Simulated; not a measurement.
In2Ag:

```
In Ag
1.0
    -3.43450    3.43450    2.80200
     3.43450   -3.43450    2.80200
     3.43450    3.43450   -2.80200
In Ag
4 2
Direct
  0.34200 0.15800 0.50000
  0.84200 0.34200 0.18400
  0.65800 0.84200 0.50000
  0.15800 0.65800 0.81600
  0.25000 0.25000 0.00000
  0.75000 0.75000 0.00000
```

| Quantity | Value |
| --- | --- |
| Program | unnamed code |
| Task | relaxation of cell and atoms |
| Functional | r2SCAN |
| Potentials or basis | built-in PAW |
| Cutoff | 500 eV (not typed: the program's choice for these potentials) |
| k mesh | 6 × 6 × 6 |
| Occupations | fermi-dirac, width 0.05 eV |
| Spin | no spin polarisation |

At the start: volume 22.03 Å³/atom.

Problem. How do energy, volume and symmetry change on relaxing?

Solution. It ends after 5 steps and the volume is 22.35 Å³/atom (+1.4 %); space group I4/mcm (No. 140, to 0.05 Å).

The path:
| step | energy change (eV) | largest force (eV/Å) | volume (Å³) |
| --- | --- | --- | --- |
| 1 | 0.0000 | 0.1912 | 132.21 |
| 2 | -0.0149 | 0.1033 | 134.83 |
| 3 | -0.0195 | 0.0079 | 134.19 |
| 4 | -0.0196 | 0.0007 | 134.09 |
| 5 | -0.0201 | 0.0007 | 134.09 |

Final structure:
```xyz
6
Lattice="-3.4582 3.4582 2.8029 3.4582 -3.4582 2.8029 3.4582 3.4582 -2.8029" Properties=species:S:1:pos:R:3 pbc="T T T"
In    1.0678    2.3904    0.0000
In   -1.0678    2.3904    2.8029
In    2.3904    1.0678    2.8029
In    4.5261    1.0678    0.0000
Ag    0.0000    0.0000    1.4015
Ag    0.0000    0.0000    4.2044
```

Caveat: the plane-wave basis is chosen anew once the cell has moved, so the energies of steps on either side of that aren't comparable; the PAW data sets come from PBE, with cores solved anew for the run's functional, which leaves a small shift of forces and pressure.

Time and hardware: a run of the r2SCAN cell relaxation behind this (6 atoms in its input) took 60 s on 2 threads of Arm Neoverse V2, with a peak memory of 0.94 GiB. The command was `dft run input.yaml --threads 2 --pin off --max-ram 5632MiB --backend cpu --events-out ev --progress --plain --runs-dir out`. The host was shared with other jobs. The program was a development build.
